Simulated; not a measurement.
## Magnetic order of Sc₂MnS₄ at several levels

```
Sc Mn S
1.0
     0.00000    5.30300    5.30300
     5.30300    0.00000    5.30300
     5.30300    5.30300    0.00000
Sc Mn S
4 2 8
Direct
  0.12500 0.12500 0.12500
  0.62500 0.12500 0.12500
  0.12500 0.12500 0.62500
  0.12500 0.62500 0.12500
  0.75000 0.75000 0.75000
  0.50000 0.50000 0.50000
  0.88237 0.88237 0.88237
  0.89711 0.36763 0.36763
  0.88237 0.88237 0.35289
  0.36763 0.89711 0.36763
  0.35289 0.88237 0.88237
  0.36763 0.36763 0.36763
  0.88237 0.35289 0.88237
  0.36763 0.36763 0.89711
```

The same starts (parallel, antiparallel patterns that fit this cell, and no moments) were run with plane-wave PAW DFT (atoms fixed, collinear spin, no spin-orbit coupling; 5×5×5 Γ-centred mesh, fermi-dirac occupations of width 0.050 eV) at these levels: PBE, 420 eV; PBE with U_eff = 4.0 eV on Mn d (all-electron-ortho-atomic projectors), 420 eV.

Q: Which order does each level favour, and how strongly?

A: The runs give, at zero smearing:

```csv
level,lowest state,mean moment on Mn (μB),parallel less best compensated antiparallel (meV per Mn),gain over no moments (meV per Mn)
PBE,"antiparallel, compensated",4.10,+4,2931
PBE + U,"antiparallel, compensated",4.32,+1,4895
```

Site moments are taken in small spheres that don't touch (radius about 0.4 of the atom's shortest bond), so those of the magnetic atoms read low. The two orders aren't resolved at any level: the difference runs from +1 to +4 meV per Mn. The moment grows from 4.10 μB under PBE to 4.32 μB under PBE + U.

The cell is that of a Crystallography Open Database entry, unchanged.

Caveats: only orders that fit this cell were tried, so the true order may need a larger cell or canted moments; atoms and cell are held at the entry's values; differences under about 5 meV per magnetic atom weren't tested against a denser mesh or another U, and are taken as unresolved; the U is a value in common use, not computed for this crystal; the state without moments isn't the paramagnet, so the last column is no ordering energy, and a U inflates it.
